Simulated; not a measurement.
# KAs4ClO6: gradients before and after relaxing the atoms

Start: a structure deposited in the COD.

Space group P6/mmm (No. 191); a = 5.2255, c = 8.8479 Å, γ = 120.00°.

```
site  Wyckoff  site symmetry       x       y       z
   K       1a          6/mmm  0.0000  0.0000  0.0000
  As       4h            3m.  0.3333  0.6667  0.2953
  Cl       1b          6/mmm  0.0000  0.0000  0.5000
   O       6i            2mm  0.5000  0.5000  0.1861
```

One atom of each set is listed.

Method: Kohn–Sham DFT, PBE, plane waves and PAW (field gradients read without the response of the frozen cores, which leaves them typically 4 to 6 % off), scalar-relativistic, 420 eV cutoff, Γ-centred 5×5×3 k-points, Fermi–Dirac smearing 0.02 eV.

The largest force at the start is 1.3 eV/Å. Relaxing the ions at fixed cell moves them by 0.021 Å at most (atom 10, O) and 0.018 Å rms. End positions:

K (0.0000, 0.0000, 0.0000)
As (0.3333, 0.6667, 0.2975)
Cl (0.0000, 0.0000, 0.5000)
O (0.5000, 0.5000, 0.1838)

| site | moved (Å) | first shell before | first shell after | V_zz before (10²¹ V/m²) | η before |
| --- | --- | --- | --- | --- | --- |
| K | 0.000 | 12 O at 3.09 Å | 12 O at 3.08 Å | 1.06 | 0.00 |
| As | 0.020 | 3 O at 1.79 Å | 3 O at 1.81 Å | -23.3 | 0.00 |
| Cl | 0.000 | 12 As at 3.52 Å | 12 As at 3.51 Å | -0.072 | 0.00 |
| O | 0.021 | 2 As at 1.79 Å, angle 115° | 2 As at 1.81 Å, angle 113° | 10.04 | 0.81 |

Question: What are V_zz and η after the relaxation?

Answer: 

```csv
site,V_zz after,η after,change of V_zz
K,1.14,0.00,+0.08
As,-22.9,0.00,+0.41
Cl,-0.60,0.00,-0.52
O,-9.66,0.97,–
```

The largest change of V_zz along a kept axis is on Cl, from -0.072 to -0.60. The whole tensor moves most on O, by 1.12 along its most changed direction. In per cent, |V_zz| changes by +8 on K, -2 on As (all sites that start above 0.5, bar those whose gradient vanishes or changes sign or whose main axis turns by over 40°). On O the largest principal value lies along another axis in the second run, so the two V_zz can't be compared directly.

Of two timed runs behind this (inputs of 12 atoms), the shorter took 3.5 s of wall time and the longer 13 s, on one thread of AMD EPYC 9R45 (Zen 5). Launch command: `dft run input.yaml --threads 1 --pin off --max-ram 3072MiB --backend cpu --events-out ev --progress --plain --runs-dir out`. The hosts were shared, and the program was a development build.
